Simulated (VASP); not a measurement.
Ta2H: relaxation of cell and atoms with RPBE

Ta2H:

```xyz
3
Lattice="1.7205 -2.3715 0.0000 1.7205 2.3715 0.0000 0.0000 0.0000 4.7586" Properties=species:S:1:pos:R:3 pbc="T T T"
Ta    0.8602    1.1857    1.2590
Ta    0.8602   -1.1857    3.4996
H     0.0000    0.0000    0.0000
```

The cell comes from a database or a generator and needn't be the stable form of this composition.

```yaml
Program: VASP 6.6.1
Task: relaxation of cell and atoms
Functional: RPBE
Potentials_or_basis: VASP PAW PBE potentials, release 64 (Ta_pv, H)
Cutoff: 600 eV
k_mesh: 16 × 16 × 10
Occupations: gaussian, width 0.1 eV
Spin: no spin polarisation
Further_INCAR_settings: ALGO = Fast; EDIFF = 1e-07; IBRION = 2; EDIFFG = -0.005; NSW = 90; ISIF = 3
```

The relaxed volume is 13.28 Å³/atom. The relaxed cell is a = 2.952 Å, b = 2.952 Å, c = 4.820 Å, α = 90.00°, β = 90.00°, γ = 108.51°, the space group after relaxing (to 0.05 Å) is C222 (No. 21) and the energy gained by relaxing is 6.2 meV/atom. The ionic steps are 10 and the pressure after relaxing is 0.0 GPa. The band gap on the k mesh is none (metal or under the smearing width).

Forces in eV/Å, atoms in the order of the input:
```
Ta   0.000  0.000  0.003
Ta   0.000  0.000 -0.003
H    0.000  0.000  0.000
```

Step by step:
| step | energy change (eV) | largest force (eV/Å) | pressure (GPa) | volume (Å³) |
| --- | --- | --- | --- | --- |
| 1 | 0.0000 | 0.0316 | 5.53 | 38.83 |
| 2 | 0.0162 | 0.0708 | -6.97 | 41.40 |
| 3 | -0.0182 | 0.0145 | -0.11 | 39.89 |
| 4 | -0.0182 | 0.0137 | 0.00 | 39.87 |
| 5 | -0.0185 | 0.0018 | 0.03 | 39.85 |
| 6 | -0.0186 | 0.0199 | 0.06 | 39.83 |
| 7 | -0.0186 | 0.0172 | 0.06 | 39.84 |
| 8 | -0.0186 | 0.0001 | -0.10 | 39.86 |
| 9 | -0.0186 | 0.0062 | -0.05 | 39.86 |
| 10 | -0.0186 | 0.0030 | 0.03 | 39.84 |

Final structure:
```
Ta H
1.0
     1.72463   -2.39616    0.00000
     1.72463    2.39616    0.00000
     0.00000    0.00000    4.82015
Ta H
2 1
Direct
  0.00000 0.50000 0.26447
  0.50000 0.00000 0.73553
  0.00000 0.00000 0.00000
```

Levels at points of the mesh, in eV from the Fermi level:
| k point | band 8 | band 9 | band 10 | band 11 | band 12 | band 13 | band 14 | band 15 |
| --- | --- | --- | --- | --- | --- | --- | --- | --- |
| (0.00, 0.00, 0.00) | -4.32 | -3.03 | -0.68 | 0.29 | 0.30 | 0.77 | 3.03 | 3.42 |
| (0.50, 0.00, 0.00) | -3.20 | -2.56 | -1.68 | -0.81 | -0.78 | 2.74 | 2.89 | 3.93 |
| (0.50, 0.50, 0.00) | -4.31 | -3.63 | -2.20 | -0.21 | 3.29 | 3.71 | 5.69 | 5.74 |
| (0.00, 0.00, 0.50) | -5.79 | -2.10 | -1.08 | -0.70 | 0.36 | 2.25 | 2.87 | 2.98 |
| (0.50, 0.00, 0.50) | -4.27 | -1.68 | -1.56 | -0.60 | 0.77 | 2.98 | 3.07 | 4.11 |
| (0.50, 0.50, 0.50) | -2.90 | -2.87 | -1.98 | 0.30 | 0.33 | 0.75 | 1.53 | 5.78 |

Run time: 12 min on 1 thread of Intel(R) Xeon(R) Platinum 8488C (Sapphire Rapids), with other jobs on the host, peak memory 0.42 GiB.

Caveat: the PAW data sets were made with another functional, which shifts forces and pressure a little. The run has no spin-orbit coupling, so splittings on Ta are missing.
